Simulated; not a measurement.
All numbers below come from an electronic-structure code, DFT PBE, scalar-relativistic, plane waves, PAW. Settings: cutoff 420 eV, Γ-centred meshes spaced at most about 0.3 Å⁻¹, and about 0.25 Å⁻¹ or finer for metals (2π included), Gaussian smearing. No spin polarisation in the final relaxations.

These are static total energies at zero pressure.

Two forms of HfTe₃ were relaxed alike.

A.

Space group Im-3m (No. 229). a = 6.128 Å, b = 6.128 Å, c = 6.128 Å, α = 90.00°, β = 90.00°, γ = 90.00°
| atom | site | symmetry | x | y | z |
| --- | --- | --- | --- | --- | --- |
| Hf | 2a | m-3m | 0.0000 | 0.0000 | 0.0000 |
| Te | 6b | 4/mm.m | 0.5000 | 0.0000 | 0.0000 |

B.

Space group Fmmm (No. 69). a = 6.127 Å, b = 8.080 Å, c = 9.249 Å, α = 90.00°, β = 90.00°, γ = 90.00°
```json
{"atom": "Hf", "site": "4b", "symmetry": "mmm", "x": "0.5000", "y": "0.0000", "z": "0.0000"}
{"atom": "Te", "site": "8c", "symmetry": "2/m..", "x": "0.0000", "y": "0.7500", "z": "0.2500"}
{"atom": "Te", "site": "4a", "symmetry": "mmm", "x": "0.0000", "y": "0.0000", "z": "0.0000"}
```

**Question.** Which is lower in energy, and by how much?

**Answer.** They are level within the accuracy (under 1 meV/atom apart). A has space group Im-3m (No. 229), 28.8 Å³/atom and no gap on its mesh; B has space group Fmmm (No. 69), 28.6 Å³/atom and no gap. Counting Te atoms around Hf (those within 1.25 times the shortest such distance or 1.15 times the sum of covalent radii, 1.27 where that leaves under three), A and B both have Hf 6. Even the lower one lies +0.10 eV/atom against the reference forms of the elements (uncorrected), so neither is stable at this level. Both come from invented guesses. A third cell relaxed alike, in P2_1/m (a Materials Project cell), lies 0.72 eV/atom below the lower of the two.

For metals, differences of a few meV/atom aren't resolved. Spin–orbit coupling, which can matter for Hf and Te, is left out. Cells relaxed within their symmetry can be saddle points.

Run times: 3 of the runs behind this (PBE cell relaxation; inputs of 4 to 8 atoms) took 81 s to 14 min of wall time each, on one thread of Arm Neoverse V1. Launch command: `dft run input.yaml --threads 1 --pin off --max-ram 2560MiB --backend cpu --events-out ev --progress --plain --runs-dir out`. The hosts were shared with other jobs. The program was a development build.
